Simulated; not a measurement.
## CdCl$_{2}$: one input, then a changed one

The cell is COD entry 1011332, as deposited and not checked against the literature; nothing was relaxed. It is an old determination, and later ones may differ.

First run: DFT, PBE, all-electron PAW with datasets made for the crystal, scalar-relativistic.

Command: `dft run input.yaml --threads 1 --pin off --max-ram 4096MiB --backend cpu --events-out ev --progress --plain --runs-dir out` The run took 22 s on 1 thread of Arm Neoverse V2, on a shared host, peak memory 0.63 GiB.

```yaml
crystal:
  lattice:
    - [1.9267278752, 1.1123968574, 5.8192110649]
    - [-1.9267278752, 1.1123968574, 5.8192110649]
    - [0.0, -2.2247937148, 5.8192110649]
  atoms:
    - { symbol: Cd, position: [0.0, 0.0, 0.0] }
    - { symbol: Cl, position: [0.75, 0.75, 0.75] }
    - { symbol: Cl, position: [0.25, 0.25, 0.25] }
kpoints:
  mp_grid: { grid: [8, 8, 8] }
  band_path:
    path:
      - [0.0, 0.0, 0.0]
      - [0.5, 0.5, 0.5]
      - [0.8089720575, 0.1910279425, 0.5]
      - [0.5, -0.1910279425, 0.1910279425]
      - [0.5, 0.0, 0.0]
      - [0.0, 0.0, 0.0]
      - [0.3455139712, -0.3455139712, 0.0]
      - [0.6544860288, 0.0, 0.3455139712]
      - [0.5, 0.0, 0.5]
    npoints: 8
scf:
  occupations: { method: fermi_dirac, width: 0.02 }
hamiltonian:
  xc: pbe
  pseudopotentials: { kind: all_electron, datasets: crystal }
output:
  forces: true
  stress: true
  eigenvalues: true
  efg: { contact_densities: true }
```

Result: converged; pressure 1.41 GPa; largest force 0.096 eV/Å; gap on the k mesh 3.41 eV; 8 SCF iterations.

The input is then changed:

```diff
@@ -9,5 +9,5 @@
     - { symbol: Cl, position: [0.25, 0.25, 0.25] }
 kpoints:
-  mp_grid: { grid: [8, 8, 8] }
+  mp_grid: { grid: [3, 3, 3] }
   band_path:
     path:
@@ -24,4 +24,5 @@
 scf:
   occupations: { method: fermi_dirac, width: 0.02 }
+  convergence: { dr2_threshold: 1.0e-05 }
 hamiltonian:
   xc: pbe
```

Task: Predict the outcome of the changed run.

Result: It converged; energy at zero smearing +13.5 meV/atom from the first run; pressure 1.65 GPa; largest force 0.094 eV/Å; gap on the k mesh 3.43 eV (the mesh can miss the band edges); 7 SCF iterations.
